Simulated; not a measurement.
Debugging a comparison of functionals at one structure of GaAs, space group Imm2 (unnamed code through its Python package).

The script, `run_xc.py`:
```python
'''Functional comparison for GaAs (totals differ with the potentials too).'''

import dft as az
from tabulate import tabulate


def main() -> None:
    gaas = (
        az.Lattice.from_parameters(4.9561, 5.263408, 2.969666, alpha=90, beta=90, gamma=90)
        .space_group(44, hermann_mauguin='Imm2')
        .atom('Ga', (0.0, 0.5, 0.102063))
        .atom('As', (0.0, 0.0, 0.952416))
        .primitive()
    )

    job = gaas.calculation()
    job = job.kpoints(8, 8, 8)
    job = job.occupations('fixed')
    job = job.stress()
    job = job.band_table()

    rows = []
    for value in ['blyp', 'pbesol', 'rpbe']:
        summary = job.functional(value).run(threads=1).report
        rows.append((value, summary['free_energy_ev'] / len(summary['lattice']['sites']), summary['n_iterations'], sum(summary['stress_gpa'][i][i] for i in range(3)) / 3, summary['gap_by_band_count_ev'], summary['n_kpoints']))

    print(tabulate(rows, headers=['functional', 'F/atom (eV)', 'iterations', 'P (GPa)', 'gap by band count (eV)', 'k-points'], floatfmt='.4f', tablefmt='github'))


if __name__ == '__main__':
    main()
```

Output of `python run_xc.py`:
```text
DeckWarning: basis.ecutwfc = 420 eV, auto-derived from the records' recommended cutoffs: set by Ga (normal level)
RunWarning: iter 1: σ=0 fill of 14 bands saw a band overlap (occupied 13.0581 eV > unoccupied 8.6367 eV) — on an unconverged iterate often a transient of an unconverged empty band; one that stands at [...]
RunWarning: the bands overlap at the fill by count (14 filled at each k-point of a channel): the highest filled level, 13.118839 eV at k-index 4, stands 4.4389 eV over the lowest empty one, 8.679892 [...]
| functional   |   F/atom (eV) |   iterations |   P (GPa) |   gap by band count (eV) |   k-points |
|--------------|---------------|--------------|-----------|--------------------------|------------|
| blyp         |    -4329.3199 |            7 |   10.1722 |                  -4.4389 |         95 |
| pbesol       |    -4277.7540 |            6 |    0.5615 |                  -4.4335 |         95 |
| rpbe         |    -4324.9024 |            6 |    6.0811 |                  -4.4324 |         95 |
```
(Warnings from the package without file and line, shortened, repeats left out.)

No error stopped it. What is wrong with the input all the same?

The fault: fixed occupations, though the bands overlap at this level of theory. The change:

```diff
--- before
+++ after
@@ -17,5 +17,4 @@
     job = job.kpoints(8, 8, 8)
-    job = job.occupations('fixed')
+    job = job.occupations('fermi_dirac', width=0.05)
     job = job.stress()
-    job = job.band_table()
 
@@ -24,5 +23,5 @@
         summary = job.functional(value).run(threads=1).report
-        rows.append((value, summary['free_energy_ev'] / len(summary['lattice']['sites']), summary['n_iterations'], sum(summary['stress_gpa'][i][i] for i in range(3)) / 3, summary['gap_by_band_count_ev'], summary['n_kpoints']))
+        rows.append((value, summary['free_energy_ev'] / len(summary['lattice']['sites']), summary['n_iterations'], sum(summary['stress_gpa'][i][i] for i in range(3)) / 3, summary['n_kpoints']))
 
-    print(tabulate(rows, headers=['functional', 'F/atom (eV)', 'iterations', 'P (GPa)', 'gap by band count (eV)', 'k-points'], floatfmt='.4f', tablefmt='github'))
+    print(tabulate(rows, headers=['functional', 'F/atom (eV)', 'iterations', 'P (GPa)', 'k-points'], floatfmt='.4f', tablefmt='github'))
```

The mended script runs so:

```console
$ python run_xc.py
DeckWarning: basis.ecutwfc = 420 eV, auto-derived from the records' recommended cutoffs: set by Ga (normal level)
| functional   |   F/atom (eV) |   iterations |   P (GPa) |   k-points |
|--------------|---------------|--------------|-----------|------------|
| blyp         |    -4329.6969 |            7 |    5.6863 |         95 |
| pbesol       |    -4278.1412 |            7 |   -3.9019 |         95 |
| rpbe         |    -4325.2901 |            7 |    1.5999 |         95 |
```
(Warnings from the package without file and line.)

Reading the output:
- BLYP can be off by several per cent in the lattices of metals, and by several GPa in the pressure at a fixed cell.
- For a metal this k-point mesh is coarse: on a finer one energies can move by several to tens of meV an atom and pressures by half a GPa or more, differences at one mesh by less.
- Pressure is positive in compression.
- The structure comes from a database of computed cells and needn't be a stable or known phase.
- Total energies of different functionals can't be compared; pressures, moments and gaps at this one structure can.
- Hardware and time: 24 s on 1 thread of Arm Neoverse V1, on a shared host, peak memory 0.43 GiB.
